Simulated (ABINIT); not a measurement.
# InAs (P6_3mc) in ABINIT: a series of runs

Aim: see how the results for InAs move with the level of theory and the settings. Levels: PBEsol, LDA. Tasks: single point.

All numbers are computed with ABINIT 10.8.3 (patched build); they aren't measurements. Logs are shortened: lines on timing, memory, paths and dates and some standing lists are left out, and cuts for length are marked. The log counts tension as positive stress, the text compression.

### 1 The crystal as given

It takes space group P6_3mc (No. 186, hexagonal). The conventional cell has a = 4.311 Å, b = 4.311 Å, c = 7.089 Å, α = 90.00°, β = 90.00°, γ = 120.00°. In (site symmetry 3m) is surrounded by 4 As at 2.64 to 2.65 Å. Around As (site symmetry 3m) lie 4 In at 2.64 to 2.65 Å.

Measurements of this composition are mostly on another form, of space group No. 216.

### 2 Single point, PBEsol

File run.abi:

```
# Pseudopotentials
pp_dirpath "./"
pseudos "In.GGA_PBE-JTH.xml, As.GGA_PBE-JTH.xml"

# Structure
acell 8.1473646477 8.1473646478 13.3958633024
rprim
     1.0000000000     0.0000000000     0.0000000000
    -0.5000000000     0.8660254038     0.0000000000
     0.0000000000     0.0000000000     1.0000000000
ntypat 2
znucl 49 33
natom 4
typat 1 1 2 2
xcart
    -0.0000000002     2.4891877778     0.0041691984
     2.1556998504     1.2445938887     3.5485619884
    -0.0000000002     2.4891877778     2.6576697869
     2.1556998504     1.2445938887     6.2020625769 Angstrom

# Plane-wave basis
ecut 17.0
pawecutdg 34.0

# k points
kptopt 1
ngkpt 6 6 3
nshiftk 1
shiftk 0.0 0.0 0.0

# Exchange and correlation
ixc -116133

# Bands and occupations
nband 34
occopt 3
tsmear 0.05 eV

# SCF cycle
nstep 100
tolvrs 1.0e-9

# Output
iomode 3
prtwf 0
prteig 0
prtebands 0
prtden 1
prtvha 1
prtvclmb 1
prtpot 1
```

Potentials or basis: JTH PAW PBE v2.0.

Run with:

```bash
abinit run.abi > log 2>&1
```

run.abo:

```text
.Version 10.8.3 of ABINIT
 Symmetries : space group P6_3 m c (#186); Bravais hP (primitive hexag.)
================================================================================
 Values of the parameters that define the memory need of the present run
     intxc =       0    ionmov =       0      iscf =      17    lmnmax =      18
     lnmax =       6     mgfft =      50  mpssoang =       3    mqgrid =    3517
     natom =       4  nloc_mem =       2    nspden =       1   nspinor =       1
    nsppol =       1      nsym =      12    n1xccc =       1    ntypat =       2
    occopt =       3   xclevel =       2
       mpw =        2595          nfft =       51200          nkpt =          14
 PAW method is used; the additional fine FFT grid is defined by:
   mgfftf=        72    nfftf =    145800
================================================================================
================================================================================

--------------------------------------------------------------------------------
------------- Echo of variables that govern the present computation ------------
--------------------------------------------------------------------------------
 -outvars: echo values of preprocessed input variables --------
            acell      8.1473646477E+00  8.1473646478E+00  1.3395863302E+01 Bohr
              amu      1.14820000E+02  7.49215900E+01
             ecut      1.70000000E+01 Hartree
              ixc     -116133
         kptrlatt        6    0    0      0    6    0      0    0    3
          kptrlen      4.01875899E+01
            natom           4
            nband          34
            ngfft          32      32      50
          ngfftdg          45      45      72
             nkpt          14
            nstep         100
             nsym          12
           ntypat           2
           occopt           3
        pawecutdg      3.40000000E+01 Hartree
         pawxcdev           0
        prtebands           0
           prteig           0
           prtpot           1
         prtvclmb           1
           prtvha           1
            prtwf           0
            rprim      1.0000000000E+00  0.0000000000E+00  0.0000000000E+00
                      -5.0000000000E-01  8.6602540380E-01  0.0000000000E+00
                       0.0000000000E+00  0.0000000000E+00  1.0000000000E+00
          spgroup         186
           tolvrs      1.00000000E-09
           tsmear      1.83746611E-03 Hartree
            typat      1  1  2  2
           useylm           1
           xangst      7.0691807537E-10  2.4891877773E+00  4.1692008036E-03
                       2.1556998495E+00  1.2445938892E+00  3.5485619884E+00
                       7.0691807537E-10  2.4891877773E+00  2.6576697893E+00
                       2.1556998495E+00  1.2445938892E+00  6.2020625769E+00
            xcart      1.3358815559E-09  4.7038831750E+00  7.8786476827E-03
                       4.0736823252E+00  2.3519415886E+00  6.7058102989E+00
                       1.3358815559E-09  4.7038831750E+00  5.0222680349E+00
                       4.0736823252E+00  2.3519415886E+00  1.1720199686E+01
             xred      3.3333333366E-01  6.6666666699E-01  5.8814034638E-04
                       6.6666666700E-01  3.3333333366E-01  5.0058814035E-01
                       3.3333333366E-01  6.6666666699E-01  3.7491186059E-01
                       6.6666666700E-01  3.3333333366E-01  8.7491186059E-01
            znucl       49.00000   33.00000

================================================================================

 chkinp: Checking input parameters for consistency.

================================================================================
== DATASET  1 ==================================================================

--- !DatasetInfo
iteration_state: {dtset: 1, }
dimensions: {natom: 4, nkpt: 14, mband: 34, nsppol: 1, nspinor: 1, nspden: 1, mpw: 2595, }
cutoff_energies: {ecut:  17.0, pawecutdg:  34.0, }
electrons: {nelect:   5.60000000E+01, charge:   0.00000000E+00, occopt:   3.00000000E+00, tsmear:   1.83746611E-03, }
meta: {optdriver: 0, ionmov: 0, optcell: 0, iscf: 17, paral_kgb: 0, }
...

 Real(R)+Recip(G) space primitive vectors, cartesian coordinates (Bohr,Bohr^-1):
 R(1)=  8.1473646  0.0000000  0.0000000  G(1)=  0.1227391  0.0708634  0.0000000
 R(2)= -4.0736823  7.0558248  0.0000000  G(2)=  0.0000000  0.1417269  0.0000000
 R(3)=  0.0000000  0.0000000 13.3958633  G(3)=  0.0000000  0.0000000  0.0746499
 Unit cell volume ucvol=  7.7007965E+02 bohr^3
 Angles (23,13,12)=  9.00000000E+01  9.00000000E+01  1.20000000E+02 degrees

 Coarse grid specifications (used for wave-functions):

 getcut: wavevector=  0.0000  0.0000  0.0000  ngfft=  32  32  50
         ecut(hartree)=     17.000   => boxcut(ratio)=   2.01099

 Fine grid specifications (used for densities):

 getcut: wavevector=  0.0000  0.0000  0.0000  ngfft=  45  45  72
         ecut(hartree)=     34.000   => boxcut(ratio)=   2.04766

--- Pseudopotential description ------------------------------------------------
- pspini: atom type   1  psp file is ./In.GGA_PBE-JTH.xml
 Pseudopotential format is: paw10
 basis_size (lnmax)=  6 (lmn_size= 18), orbitals=   0   0   1   1   2   2
 Spheres core radius: rc_sph= 2.50644782
 Shapefunction is BESSEL type: shapef(r,l)=aa(1,l)*jl(q(1,l)*r)+aa(2,l)*jl(q(2,l)*r)
 Radius for shape functions =  1.40569481
 Compensation charge density is not taken into account in XC energy/potential

- pspini: atom type   2  psp file is ./As.GGA_PBE-JTH.xml
 Pseudopotential format is: paw10
 basis_size (lnmax)=  6 (lmn_size= 18), orbitals=   0   0   1   1   2   2
 Spheres core radius: rc_sph= 2.10391912
 Shapefunction is BESSEL type: shapef(r,l)=aa(1,l)*jl(q(1,l)*r)+aa(2,l)*jl(q(2,l)*r)
 Radius for shape functions =  1.70360438
 Compensation charge density is not taken into account in XC energy/potential

   5.49721486E+03                                ecore*ucvol(ha*bohr**3)
--------------------------------------------------------------------------------

[... 7 lines left out ...]

     iter   Etot(hartree)      deltaE(h)  residm     nres2
 ETOT  1  -341.97480893049    -3.420E+02 6.871E-01 6.811E+00
 ETOT  2  -343.80153834476    -1.827E+00 3.563E-02 4.626E+00
 ETOT  3  -343.79449697819     7.041E-03 1.262E-02 1.278E+00
 ETOT  4  -343.79028009246     4.217E-03 7.115E-03 4.513E-02
 ETOT  5  -343.79040592484    -1.258E-04 1.522E-03 3.880E-03
 ETOT  6  -343.79045425472    -4.833E-05 1.719E-04 1.350E-03
 ETOT  7  -343.79047091306    -1.666E-05 7.029E-05 6.655E-05
 ETOT  8  -343.79047305788    -2.145E-06 4.594E-05 8.553E-06
 ETOT  9  -343.79047345096    -3.931E-07 1.816E-05 7.856E-07
 ETOT 10  -343.79047346017    -9.219E-09 1.020E-05 2.006E-07
 ETOT 11  -343.79047346593    -5.751E-09 1.021E-05 1.396E-08
 ETOT 12  -343.79047346600    -6.889E-11 2.952E-06 3.630E-09
 ETOT 13  -343.79047346603    -3.365E-11 2.936E-06 1.683E-10

 At SCF step   13       nres2   =  1.68E-10 < tolvrs=  1.00E-09 =>converged.

 Cartesian components of stress tensor (hartree/bohr^3)
  sigma(1 1)=  4.35355283E-05  sigma(3 2)=  0.00000000E+00
  sigma(2 2)=  4.35355277E-05  sigma(3 1)=  0.00000000E+00
  sigma(3 3)=  4.28985539E-05  sigma(2 1)=  6.59967891E-14

--- !ResultsGS
iteration_state: {dtset: 1, }
comment   : Summary of ground state results
lattice_vectors:
- [  8.1473646,   0.0000000,   0.0000000, ]
- [ -4.0736823,   7.0558248,   0.0000000, ]
- [  0.0000000,   0.0000000,  13.3958633, ]
lattice_lengths: [   8.14736,    8.14736,   13.39586, ]
lattice_angles: [ 90.000,  90.000, 120.000, ] # degrees, (23, 13, 12)
lattice_volume:   7.7007965E+02
convergence: {deltae: -3.365E-11, res2:  1.683E-10, residm:  2.936E-06, diffor: null, }
etotal    :  -3.43790473E+02
entropy   :   0.00000000E+00
fermie    :   1.36596672E-01
cartesian_stress_tensor: # hartree/bohr^3
- [  4.35355283E-05,   6.59967891E-14,   0.00000000E+00, ]
- [  6.59967891E-14,   4.35355277E-05,   0.00000000E+00, ]
- [  0.00000000E+00,   0.00000000E+00,   4.28985539E-05, ]
pressure_GPa:  -1.2746E+00
xred      :
- [  3.3333E-01,   6.6667E-01,   5.8814E-04, In]
- [  6.6667E-01,   3.3333E-01,   5.0059E-01, In]
- [  3.3333E-01,   6.6667E-01,   3.7491E-01, As]
- [  6.6667E-01,   3.3333E-01,   8.7491E-01, As]
cartesian_forces: # hartree/bohr
- [ -5.28788454E-28,   1.52648078E-28,   2.43152402E-04, ]
- [  0.00000000E+00,   4.57944234E-28,   2.43152402E-04, ]
- [  7.93182681E-28,  -3.05296156E-28,  -2.43152402E-04, ]
- [ -2.64394227E-28,  -3.05296156E-28,  -2.43152402E-04, ]
force_length_stats: {min:   2.43152402E-04, max:   2.43152402E-04, mean:   2.43152402E-04, }
...

 Integrated electronic density in atomic spheres:
 ------------------------------------------------
 Atom  Sphere_radius  Integrated_density
    1        2.50645         11.19290479
    2        2.50645         11.19290479
    3        2.10392         12.68169062
    4        2.10392         12.68169062

================================================================================

 ----iterations are completed or convergence reached----

 Mean square residual over all n,k,spin=   10.543E-09; max=  29.362E-07
 reduced coordinates (array xred) for    4 atoms
       0.333333333665      0.666666666993      0.000588140346
       0.666666666998      0.333333333660      0.500588140346
       0.333333333665      0.666666666993      0.374911860588
       0.666666666998      0.333333333660      0.874911860588
 rms dE/dt=  1.9302E-03; max dE/dt=  2.5041E-03; dE/dt below (all hartree)
    1       0.000000000000      0.000000000000     -0.004010422212
    2      -0.000000000000      0.000000000000     -0.004010422212
    3      -0.000000000000      0.000000000000      0.002504050477
    4       0.000000000000      0.000000000000      0.002504050477

 cartesian coordinates (angstrom) at end:
    1      0.00000000070692     2.48918777726064     0.00416920080362
    2      2.15569984949308     1.24459388923936     3.54856198840000
    3      0.00000000070692     2.48918777726064     2.65766978930362
    4      2.15569984949308     1.24459388923936     6.20206257690000

 cartesian forces (hartree/bohr) at end:
    1     -0.00000000000000     0.00000000000000     0.00024315240242
    2      0.00000000000000     0.00000000000000     0.00024315240242
    3      0.00000000000000    -0.00000000000000    -0.00024315240242
    4     -0.00000000000000    -0.00000000000000    -0.00024315240242
 frms,max,avg= 1.4038410E-04 2.4315240E-04   0.000E+00  0.000E+00  5.623E-05 h/b

 cartesian forces (eV/Angstrom) at end:
    1     -0.00000000000000     0.00000000000000     0.01250339925264
    2      0.00000000000000     0.00000000000000     0.01250339925264
    3      0.00000000000000    -0.00000000000000    -0.01250339925264
    4     -0.00000000000000    -0.00000000000000    -0.01250339925264
 frms,max,avg= 7.2188409E-03 1.2503399E-02   0.000E+00  0.000E+00  2.891E-03 e/A
 length scales=  8.147364647700  8.147364647800 13.395863302400 bohr
              =  4.311399697555  4.311399697608  7.088785575193 angstroms
 Fermi (or HOMO) energy (hartree) =   0.13660   Average Vxc (hartree)=  -0.33314
 Eigenvalues (hartree) for nkpt=  14  k points:
 kpt#   1, nband= 34, wtk=  0.00926, kpt=  0.0000  0.0000  0.0000 (reduced coord)
  -1.14882   -1.14882   -1.14875   -1.14875   -1.14875   -1.14875   -1.14855   -1.14855
  -1.14854   -1.14854   -0.39426   -0.39008   -0.38995   -0.38995   -0.38926   -0.38926
  -0.38631   -0.38631   -0.38554   -0.38554   -0.29596   -0.24497   -0.07400    0.09869
   0.09869    0.11958    0.13243    0.13616    0.13616    0.15731    0.27152    0.27152
   0.28211    0.32819
      occupation numbers for kpt#   1
   2.00000    2.00000    2.00000    2.00000    2.00000    2.00000    2.00000    2.00000
   2.00000    2.00000    2.00000    2.00000    2.00000    2.00000    2.00000    2.00000
   2.00000    2.00000    2.00000    2.00000    2.00000    2.00000    2.00000    2.00000
   2.00000    1.99981    1.81227    1.11894    1.11894    0.00003    0.00000    0.00000
   0.00000    0.00000
 prteigrs : prtvol=0 or 1, do not print more k-points.

--- !EnergyTerms
iteration_state     : {dtset: 1, }
comment             : Components of total free energy in Hartree
kinetic             :  3.58067885371984E+01
hartree             :  1.22333462086703E+02
xc                  : -1.92209884040267E+01
Ewald energy        : -1.83252608155925E+02
psp_core            :  7.13850165528618E+00
local_psp           : -3.25078238367224E+02
PAW spherical_terms :  1.84826728488638E+01
internal            : -3.43790409799125E+02
'-kT*entropy'       : -6.33852894512675E-05
total_energy        : -3.43790473184414E+02
total_energy_eV     : -9.35501535350967E+03
...

--- !EnergyTermsDC
iteration_state     : {dtset: 1, }
comment             : '"Double-counting" decomposition of free energy'
band_energy         : -3.13783975141524E+01
Ewald energy        : -1.83252608155925E+02
psp_core            :  7.13850165528618E+00
xc_dc               : -1.26615142521637E+02
PAW spherical_terms : -9.68276354431100E+00
internal            : -3.43790410080739E+02
'-kT*entropy'       : -6.33852894512675E-05
total_energy_dc     : -3.43790473466029E+02
total_energy_dc_eV  : -9.35501536117279E+03
...

--- !EnergyTermsWithPAWCore
iteration_state     : {dtset: 1, }
comment             : 'Components of total free energy, including PAW core contributions'
Total energy        : -1.62769530339157E+04
Total energy DC     : -1.62769530341973E+04
Total energy (eV)   : -4.42918455913573E+05
Total energy DC (eV): -4.42918455921236E+05
...

 Cartesian components of stress tensor (hartree/bohr^3)
  sigma(1 1)=  4.35355283E-05  sigma(3 2)=  0.00000000E+00
  sigma(2 2)=  4.35355277E-05  sigma(3 1)=  0.00000000E+00
  sigma(3 3)=  4.28985539E-05  sigma(2 1)=  6.59967891E-14

-Cartesian components of stress tensor (GPa)         [Pressure= -1.2746E+00 GPa]
- sigma(1 1)=  1.28085946E+00  sigma(3 2)=  0.00000000E+00
- sigma(2 2)=  1.28085945E+00  sigma(3 1)=  0.00000000E+00
- sigma(3 3)=  1.26211903E+00  sigma(2 1)=  1.94169257E-09

== END DATASET(S) ==============================================================
================================================================================

 -outvars: echo values of variables after computation  --------
            acell      8.1473646477E+00  8.1473646478E+00  1.3395863302E+01 Bohr
           etotal     -3.4379047347E+02
            fcart     -5.2878845410E-28  1.5264807815E-28  2.4315240242E-04
                       0.0000000000E+00  4.5794423446E-28  2.4315240242E-04
                       7.9318268115E-28 -3.0529615630E-28 -2.4315240242E-04
                      -2.6439422705E-28 -3.0529615631E-28 -2.4315240242E-04
            rprim      1.0000000000E+00  0.0000000000E+00  0.0000000000E+00
                      -5.0000000000E-01  8.6602540380E-01  0.0000000000E+00
                       0.0000000000E+00  0.0000000000E+00  1.0000000000E+00
           strten      4.3535528250E-05  4.3535527687E-05  4.2898553860E-05
                       0.0000000000E+00  0.0000000000E+00  6.5996789100E-14
           xangst      7.0691807537E-10  2.4891877773E+00  4.1692008036E-03
                       2.1556998495E+00  1.2445938892E+00  3.5485619884E+00
                       7.0691807537E-10  2.4891877773E+00  2.6576697893E+00
                       2.1556998495E+00  1.2445938892E+00  6.2020625769E+00
             xred      3.3333333366E-01  6.6666666699E-01  5.8814034638E-04
                       6.6666666700E-01  3.3333333366E-01  5.0058814035E-01
                       3.3333333366E-01  6.6666666699E-01  3.7491186059E-01
                       6.6666666700E-01  3.3333333366E-01  8.7491186059E-01
 Calculation completed.
```

It took 72 s on 1 thread of Arm Neoverse V1, shared host; peak memory 0.15 GiB.

What came out:

```
Free energy                                           : -9355.0154 eV
Largest force                                         : 0.013 eV/Å
Band gap on the k mesh                                : none (metal or under the smearing width)
Valence electrons inside the program's atomic spheres : In 11.19; As 12.68
```

Forces in eV/Å, atoms in the order of the input:
```
In   0.000  0.000  0.013
In   0.000  0.000  0.013
As   0.000  0.000 -0.013
As   0.000  0.000 -0.013
```

Caveat: the cutoff is too short for stress, so the log's stress isn't used; the PAW data sets were made with another functional, which shifts forces and pressure a little; this crystal is a semiconductor, whose small gap the functional closes, so the metal is an error of the method.

(Part 1 of 2 ends here.)
